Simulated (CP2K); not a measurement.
The system is CSO.

```xyz
3
Lattice="4.4638 0.0000 0.0000 -1.4332 4.2274 0.0000 -0.5424 -0.7567 4.1416" Properties=species:S:1:pos:R:3 pbc="T T T"
S     0.4029    0.5621    4.1354
O     2.1384    2.9830    1.8075
C     1.6242    2.2656    1.0286
```

The cell comes from a database or a generator and needn't be the stable form of this composition.

Base run:

| Item | Value |
| --- | --- |
| Program | CP2K 2026.2 |
| Functional | TASK |
| Potentials or basis | POTENTIAL_UZH S GTH-SCAN-q6, O GTH-SCAN-q6, C GTH-SCAN-q4; TZVP-MOLOPT-SCAN-GTH basis |
| Density cutoff | 11565 eV |
| k mesh | 7 × 7 × 7 |
| Occupations | fermi-dirac, width 0.01 eV |
| Spin | no spin polarisation |

Its results: band gap on the k mesh 6.10 eV, indirect (least direct gap 6.17 eV); pressure 1.2 GPa; largest force 1.383 eV/Å.

Problem. The run is repeated on the same cell with these changes: functional from TASK to r2SCAN; eps_default from 1.0E-10 to 1.0E-9. What comes out?

Solution. Band gap on the k mesh 5.40 eV, indirect (least direct gap 5.48 eV); pressure -1.2 GPa; largest force 1.160 eV/Å.

Caveats: the basis of atomic orbitals isn't converged, which shifts pressures, moduli and gaps; the potentials were made for another functional, which shifts forces and pressure (some runs); forces of over 1 eV/Å show positions far from the minimum, so gaps and moduli don't describe the material at rest (some runs).

Wall time of the runs with 3 atoms in the input: r2SCAN band structure, 58 s; TASK band structure, 70 s. They ran on one thread of Intel Xeon Platinum 8259CL (Skylake/Cascade Lake). Launch command: `OMP_NUM_THREADS=1 cp2k.psmp -i cso_bands.inp -o cso_bands.out`. This isn't a like-for-like benchmark. The hosts were shared with other jobs.
